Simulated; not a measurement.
# Ni₃Ge: one atom moved along a line

Computed with DFT PBE, scalar-relativistic, plane waves, PAW. The runs took a 420 eV cutoff, a Γ-centred 14×14×14 mesh and Gaussian smearing (0.15 eV). No spin polarisation. A magnetic state may lie lower. Energies are free energies at this smearing, counted from the undisturbed cell; pressure is positive in compression.

Reference structure (relaxed at this level; it needn't be the usual structure):

```
Ni Ge
1.0
     3.57792    0.00000    0.00000
     0.00000    3.57792    0.00000
     0.00000    0.00000    3.57792
Ni Ge
3 1
Direct
  0.50000 0.00000 0.50000
  0.00000 0.50000 0.50000
  0.50000 0.50000 0.00000
  0.00000 0.00000 0.00000
```

Atom 1 (Ni) is moved by x along the Cartesian unit vector (-1.000, 0.000, 0.000); the cell and all other atoms stay fixed. The cell is metallic on the mesh throughout.

```tsv
x (Å)	ΔE (meV/cell)	force along x on the moved atoms (eV/Å)	pressure (GPa)
-0.6000	1562.7	5.66	20.1
-0.3000	?	2.49	?
0.0000	0.0	0.00	0.0
0.1500	89.0	-1.20	1.3
0.3750	576.5	-3.19	7.9
0.4500	?	-3.96	?
0.5250	1171.3	-4.78	15.4
```

By symmetry 0.6000 repeats -0.6000, -0.4500 repeats 0.4500, 0.3000 repeats -0.3000, -0.1500 repeats 0.1500 in energy; the slope of the energy along the path changes sign there.

**Question.** Give the withheld values.

**Answer.** ΔE (meV/cell) at x (Å) = -0.3000: 363.7; pressure (GPa) at x (Å) = -0.3000: 5.1; ΔE (meV/cell) at x (Å) = 0.4500: 844.1; pressure (GPa) at x (Å) = 0.4500: 11.4.

Cost: 7 runs of about 3.9 core-minutes in all, on Intel Xeon 6975P-C (Granite Rapids) (shared hosts).